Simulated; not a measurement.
The following input was run with an electronic-structure code.

```yaml
crystal:
  lattice:
    - [3.487, 0.0, 0.0]
    - [0.0, 3.787, 0.0]
    - [0.0, 0.0, 8.529]
  atoms:
    - { symbol: Ti, position: [0.0, 0.5, 0.1108], spin: 0.78 }
    - { symbol: Ti, position: [0.5, 0.0, 0.8892], spin: 0.78 }
    - { symbol: Br, position: [0.5, 0.5, 0.328] }
    - { symbol: Br, position: [0.0, 0.0, 0.672] }
    - { symbol: O, position: [0.5, 0.5, 0.945] }
    - { symbol: O, position: [0.0, 0.0, 0.055] }
basis:
  ecutwfc: 420
kpoints:
  mp_grid: { grid: [8, 8, 4] }
hamiltonian:
  xc: pbe
  dispersion: d3bj
  hubbard: { sites: [{ species: Ti, l: d, u_eff: 4.0 }] }
scf:
  occupations: { method: gaussian, width: 0.02 }
output:
  forces: true
  stress: true
  eigenvalues: true
  populations: true
magnetization:
  spin_polarized: true
```

Run as
```bash
dft run input.yaml --threads 2 --pin off --max-ram 5120MiB --backend cpu --events-out ev --progress --plain --runs-dir out
```

Method: DFT PBE+U+D3(BJ), scalar-relativistic, plane waves, PAW.

From the run's log, abridged (final results; tables in files aren't shown):

```
an SCF along what the orbitals of the run's state read of its open shells (or to have them read: on a GPU, or by another smearing), with 4 of the crystal's symmetry operations given up (102 k-points in place of 75), reached no lower state that the run goes on to. This is no proof of a minimum
SCF converged after 15 iterations
Magnetization: 2.0000 μB (26.0000 up, 24.0000 down)
Absolute magnetization: 2.1347 μB (∫|ρ↑−ρ↓|, with the PAW one-centre terms)
Spin contamination: 0.0070 ħ² per cell (⟨S²⟩ above its minimum at these occupations)
Per-site moments (μB) at R_I (Å): [(0.69189340, 0.80536231), (0.69189340, 0.80536231), (-0.00644135, 1.04936822), (-0.00644135, 1.04936822), (-0.01704279, 0.80536231), (-0.01704279, 0.80536231)]
Free energy (F): -11704.895917 eV
Harris-Foulkes:  -11704.895917 eV  (|F-HF|=6.97e-9)
Internal energy: -11704.895917 eV  (E = F + TS)
E sigma→0 (E₀):  -11704.895917 eV
Fermi energy:    7.280095 eV
--- Per-component energies (eV) ---
  E_band       = -522.123184
  E_kinetic    = 1163.692823
  E_local      = -5779.727769  (includes V_loc(G=0)·N_el)
  E_nonlocal   = 252.049921
  E_hartree    = 2458.760541
  E_xc         = -873.324049
  E_vxc        = -641.542141  (∫ρ·V_xc dr)
  E_hubbard    = 4.440682  (on-site DFT+U / exact-exchange correction)
  E_vhub       = -0.439417  (the Hubbard potential's part of the band-sum identity)
  E_paw        = -6903.710051  (= ΣΔE_a)
  E_vpaw       = -433.683414  (= ΣTr[D̂ρ^β])
  E_aug_tail   = 0.005291  (compensation charges beyond the density's cutoff)
  E_ewald      = -2025.459087
  E_disp       = -1.624217  (pairwise vdW)
  E_smearing   =  0.000000  (= −TS)
--- Forces (eV/Å), atoms counted from 1 ---
  atom   1  Ti     0.00000000     0.00000000    -0.04485408
  atom   2  Ti     0.00000000     0.00000000     0.04485408
  atom   3  Br     0.00000000     0.00000000     0.39667044
  atom   4  Br     0.00000000     0.00000000    -0.39667044
  atom   5  O      0.00000000     0.00000000     0.39669087
  atom   6  O      0.00000000     0.00000000    -0.39669087
--- Stress (GPa, compression-positive) ---
        4.055222       0.000000       0.000000
        0.000000       3.798703       0.000000
        0.000000       0.000000       2.319552
  P = ⅓ Tr σ = 3.3912 GPa (33.912 kbar)
--- Band table (eV; the first three rows and the last of 150) ---
  k-point 0 ↑: bands = ["-51.3719", "-51.3425", "-27.8550", "-27.7613", "-27.5495", "-27.5286", "-27.4557", "-27.4324", "-12.3666", "-11.4774", "-8.1100", "-7.9379", "0.7586", "1.4017", "1.6667", "1.9955", "3.1009", "3.7002", "3.7444", "4.6791", "4.7756", "4.9229", "5.0911", "5.2094", "5.2340", "5.4342", "8.4617", "9.3709", "9.9422", "10.0332", "10.1198", "10.1230"]
  k-point 1 ↑: bands = ["-51.3719", "-51.3425", "-27.8550", "-27.7613", "-27.5495", "-27.5286", "-27.4557", "-27.4324", "-12.3665", "-11.4775", "-8.1319", "-7.9140", "0.6814", "1.4018", "1.7483", "1.9956", "3.2775", "3.6903", "3.7443", "4.3653", "4.8409", "4.9170", "5.1558", "5.1738", "5.2164", "5.4429", "8.4617", "9.3709", "9.9022", "10.0015", "10.0714", "10.4130"]
  k-point 2 ↑: bands = ["-51.3720", "-51.3424", "-27.8550", "-27.7613", "-27.5495", "-27.5286", "-27.4557", "-27.4324", "-12.3663", "-11.4775", "-8.1497", "-7.8941", "0.6159", "1.4017", "1.8138", "1.9958", "3.6785", "3.6809", "3.7443", "3.8695", "4.9114", "4.9522", "5.0675", "5.1848", "5.2232", "5.4515", "8.4618", "9.3708", "9.8753", "9.9828", "10.0966", "10.5323"]
  k-point 74 ↓: bands = ["-50.4803", "-50.4803", "-27.5943", "-27.5943", "-26.4504", "-26.4504", "-26.2720", "-26.2720", "-11.3122", "-11.3122", "-7.4553", "-7.4553", "0.5372", "0.5372", "2.4405", "2.4405", "2.7354", "2.7354", "2.7960", "2.7960", "3.9673", "3.9673", "4.3157", "4.3157", "9.6428", "9.6428", "10.2432", "10.2432", "10.9798", "10.9798", "11.3435", "11.3435"]
Occupation matrices written to <dir>
--- Löwdin populations: 6 sites ---
  site symbol q [e]    m [muB]
     0     Ti     10.7970     1.0224
     1     Ti     10.7970     1.0224
     2     Br      7.2796    -0.0093
     3     Br      7.2796    -0.0093
     4      O      6.8168    -0.0217
     5      O      6.8168    -0.0217
  spilling = 0.004263 (of n_electrons = 50.000000)
```

The calculation finished and met its thresholds.

Time: 2.4 min on 2 threads of Arm Neoverse V2 (shared host), peak memory 1.8 GiB.

The state reached may not be the lowest one.